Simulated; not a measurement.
# A series in volume scale on TiAu

All results are calculated. Periodic Kohn-Sham DFT of a crystal at fixed atoms, scaled to volume_scale times the given cell; pressure positive in compression, energy less spherical unpolarised free atoms, largest_vzz the field gradient of largest size among the nuclei.

The cell before it is scaled or strained (space group Pm-3m, No. 221):
```
TiAu
1.0
      3.2540     0.0000     0.0000
      0.0000     3.2540     0.0000
      0.0000     0.0000     3.2540
Ti Au
1 1
Direct
  0.50000 0.50000 0.50000
  0.00000 0.00000 0.00000
```

Settings of every row: method all-electron LAPW; functional PBE; relativity scalar; k mesh 10x10x10; filling fermi-dirac; smearing width 0.08 eV; basis error target 1 meV/atom; nucleus gaussian.

Atom start moment: 0 on all atoms.

Limits: no spin-orbit coupling on heavy atoms.

| row | volume scale | V (Å³/atom) | energy less free atoms (eV/atom) | pressure (GPa) |
| --- | --- | --- | --- | --- |
| 1 | 0.9405 | 16.202 | -5.2611 | 11.837 |
| 2 | 0.97 | 16.711 | -5.2895 | 6.228 |
| 3 | 1 | 17.228 | -5.3016 | 1.413 |
| 4 | 1.03 | 17.744 | ? | ? |
| 5 | 1.06 | 18.261 | -5.2852 | -6.052 |

Question: what energy less free atoms and pressure should row 4 give?

Worked fit of energy less free atoms. Take u = (V_r/V)^(2/3) − 1 with V_r = 16.97 Å³ an atom, which is twice the finite (Eulerian) strain; such expansions in the strain, on which the Birch-Murnaghan equation of state is built, carry the rest volume and the bulk modulus. The shown rows have u = 0.03136, 0.01031, -0.01001, -0.0477. Least squares give energy less free atoms = −5.29748 + 0.5972 × u + 17.922 × u² eV/atom; a straight line predicts inner rows, each left out in turn, worse (root mean square 0.018 against 0.00016 eV/atom). The rows lie off it by 0.0000, -0.0001, 0.0001, 0.0000. Its lowest point lies at u = -0.0167, or V = 17.4 Å³ an atom, and the curvature there gives the bulk modulus at fixed shape and fractions, B = (4/9)(1 + u)² E″(u)/V = 142 GPa. The withheld row has u = -0.0293, so the fit gives −5.29748 + 0.5972 × (-0.0293) + 17.922 × (-0.0293)² = -5.2996 eV/atom.

The calculation gave -5.2994 eV/atom. The fit lies 0.0002 eV/atom (0.49 % of the column's range) below it; its largest miss of a shown row is 0.0001 eV/atom.

Worked fit of pressure. Take u = (V_r/V)^(2/3) − 1 with V_r = 16.97 Å³ an atom, which is twice the finite (Eulerian) strain; such expansions in the strain, on which the Birch-Murnaghan equation of state is built, carry the rest volume and the bulk modulus. The shown rows have u = 0.03136, 0.01031, -0.01001, -0.0477. Least squares give pressure = 3.715 + 237.419 × u + 685.19 × u² GPa; a straight line predicts inner rows, each left out in turn, worse (root mean square 0.67 against 0.015 GPa). The rows lie off it by 0.003, -0.008, 0.006, -0.001 (root mean square 0.0052 GPa). The pressure vanishes at u = -0.0164, or V = 17.4 Å³ an atom, and there the bulk modulus at fixed shape and fractions is B = −V dP/dV = (2/3)(1 + u) dP/du = 141 GPa. The withheld row has u = -0.0293, so the fit gives 3.715 + 237.419 × (-0.0293) + 685.19 × (-0.0293)² = -2.653 GPa.

The calculation gave -2.643 GPa. The fit lies 0.010 GPa (0.056 % of the column's range) below it; its largest miss of a shown row is 0.008 GPa.

Cost: 5 timed runs behind this (inputs of 2 atoms) needed 19 to 30 s of wall time each (median 19 s), on one thread of AMD EPYC 7R13 (Zen 3). Launch command: `dft run input.yaml --threads 1 --pin off --max-ram 2048MiB --backend cpu --events-out ev --progress --plain --runs-dir out`. The hosts were shared, so the times are rough. The program was a development build.
